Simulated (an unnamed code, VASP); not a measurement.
One calculation of GaAs3, two programs

```
Ga As
1.0
     4.65562    0.00000    0.00000
     0.00000    4.65562    0.00000
     0.00000    0.00000    4.65562
Ga As
1 3
Direct
  0.00000 0.00000 0.00000
  0.50000 0.00000 0.50000
  0.00000 0.50000 0.50000
  0.50000 0.50000 0.00000
```

Alike in both runs: task single point; functional PBE; k mesh 4 × 4 × 4; occupations gaussian, width 0.1 eV; no spin polarisation.

|  | VASP | unnamed code |
| --- | --- | --- |
| version | VASP 6.6.1 | unnamed code |
| potentials or method | VASP PAW PBE potentials, release 64 (Ga_d, As) | scalar-relativistic, plane waves, PAW |
| plane-wave cutoff (eV) | 520 | 420 |
| valence electrons in the cell | 28 | 58 |

|  | VASP | unnamed code | unnamed code less VASP |
| --- | --- | --- | --- |
| gap on the k mesh at the Fermi level (eV) | none | none | - |
| pressure (GPa) | -10.3 | -10.4 | 0.00 |

A gap of «none» marks a metal or a gap that the smearing closes. With one functional, cell and mesh, what is left measures potentials, basis and numerics. The two sets of potentials don't hold the same shells in valence.

Cost of the runs:

|  | VASP | unnamed code |
| --- | --- | --- |
| wall time | not given | 5.8 s |
| run on | 1 core | 1 thread |
| processor | AMD EPYC 7R43 (Zen 3) | not recorded |
| launch command | `mpirun -np 1 vasp_std > vasp.out` | `dft run input.yaml --threads 1 --pin off --max-ram 1331MiB --backend cpu --events-out ev --progress --plain --runs-dir out` |

Each run was timed once on a shared host, so it is rough. A run may also have computed things that aren't shown. The unnamed code was a development build.
